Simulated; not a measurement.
How far is PAW off for InPd3?

```
CELL_PARAMETERS angstrom
-2.06615 2.06615 3.75950
2.06615 -2.06615 3.75950
2.06615 2.06615 -3.75950
ATOMIC_POSITIONS crystal
In 0.00000 0.00000 0.00000
Pd 0.75000 0.25000 0.50000
Pd 0.25000 0.75000 0.50000
Pd 0.50000 0.50000 0.00000
```

Atom numbers follow the list: In1, Pd2, Pd3, Pd4.

The cell is the one relaxed in the Materials Project (mp-1007664), not relaxed further here; entries there can be hypothetical.

Spin polarisation is left out, and whether a magnetic state lies lower isn't shown here.

No spin–orbit coupling, which matters for the heavy atoms here.

Levels of theory: DFT, r2SCAN, PAW with the program's default frozen-core files, scalar-relativistic; DFT, r2SCAN, all-electron PAW with datasets made for the crystal, scalar-relativistic; DFT, r2SCAN, all-electron LAPW, scalar-relativistic.

For PAW: a Γ-centred 12×12×12 k mesh, Fermi–Dirac smearing of 0.05 eV, cutoff 500 eV, no spin polarisation; the PAW files were made with PBE, and the program remakes their frozen cores for this functional. The crystal-made all-electron datasets (AE datasets) take a cutoff of 260 eV at this cell. LAPW targets a basis error of 0.5 meV/atom. The runs share mesh, smearing and spin set-up. Plane-wave (PAW) pressures include the program's estimate of the Pulay term.

Stress and pressure are positive in compression.

No spin–orbit coupling: at heavy atoms the gradients can be off by tens of per cent for that reason.

In a metal, gradients converge slowly with the k mesh: the values move by tens of per cent from one mesh to another, at times in sign, so only the comparison on one mesh counts.

Levels count from the Fermi level.

| quantity | PAW | AE datasets | LAPW |
| --- | --- | --- | --- |
| pressure (GPa) | -0.60 | -0.57 | -0.55 |
| stress xx (GPa) | -0.64 | -0.61 | -0.59 |
| stress zz (GPa) | -0.54 | -0.49 | -0.48 |
| highest filled level at Γ (eV) | -0.333 | -0.332 | -0.332 |
| lowest empty level at Γ (eV) | 2.638 | 2.637 | 2.638 |
| highest filled level at S (eV) | -0.059 | -0.060 | -0.060 |
| lowest empty level at S (eV) | 3.816 | 3.813 | 3.814 |
| field gradient Vzz at In1 (10²¹ V/m²) | -1.58 | -1.69 | – |
| field gradient Vzz at Pd2 (10²¹ V/m²) | 3.61 | 3.62 | – |
| field gradient Vzz at Pd4 (10²¹ V/m²) | -3.59 | -3.69 | – |

PAW's pressure differs from the LAPW value by -0.05 GPa.

Timing: 3 timed runs behind this (inputs of 4 atoms) needed 2.1 to 7.5 min of wall time each, on one thread (processor not recorded). Launch command: `dft run input.yaml --threads 1 --pin off --max-ram 4096MiB --backend cpu --events-out ev --progress --plain --runs-dir out`. The program was a development build.
